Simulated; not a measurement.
**Rigid cleavage in AlGaAs2**

Method: DFT r2SCAN, scalar-relativistic, plane waves, PAW. The runs took a 500 eV cutoff, a Γ-centred 8×8×2 mesh and Gaussian smearing (0.05 eV). No spin polarisation. Energies are free energies at this smearing, counted from the undisturbed cell; pressure is positive in compression.

The undisturbed cell (relaxed at this level; it needn't be the usual structure):

```xyz
12
Lattice="-4.0118 0.0000 0.0000 -2.0059 -3.4743 0.0000 0.0000 0.0000 19.6508" Properties=species:S:1:pos:R:3 pbc="T T T"
Al   -4.0118   -2.3162    2.0365
Al    0.0000    0.0000   15.1370
Al   -2.0059   -1.1581    8.5868
Ga   -4.0118   -2.3162   11.8719
Ga    0.0000    0.0000    5.3216
Ga   -2.0059   -1.1581   18.4221
As   -4.0118   -2.3162    4.4960
As    0.0000    0.0000   17.5965
As   -2.0059   -1.1581   11.0462
As   -4.0118   -2.3162   14.3286
As    0.0000    0.0000    7.7783
As   -2.0059   -1.1581    1.2281
```

The cut lies on the cell's a–b face, a (0 0 -1) plane (indices in the standard cell, whose axes needn't be the Cartesian ones shown) of area 13.94 Å², between layers 2.46 Å apart. Vector c is lengthened by d along the normal with the atoms' Cartesian places fixed: one unrelaxed cut a cell.

```tsv
d (Å)	energy (J/m²)	traction dE/dd (GPa)	gap on the mesh (eV)
0.00	0.00	0.0	1.34
0.50	0.58	17.0	0.96
1.00	1.42	15.4	0.42
2.00	2.50	6.6	0.00
3.00	2.87	1.6	0.00
6.00	2.98	0.1	0.00
```

Where the gap reads zero the k-mesh, chosen for the insulator, is on the coarse side.

Cost: 6 runs of about 6.7 core-minutes in all, on Intel Xeon 6975P-C (Granite Rapids) (shared hosts).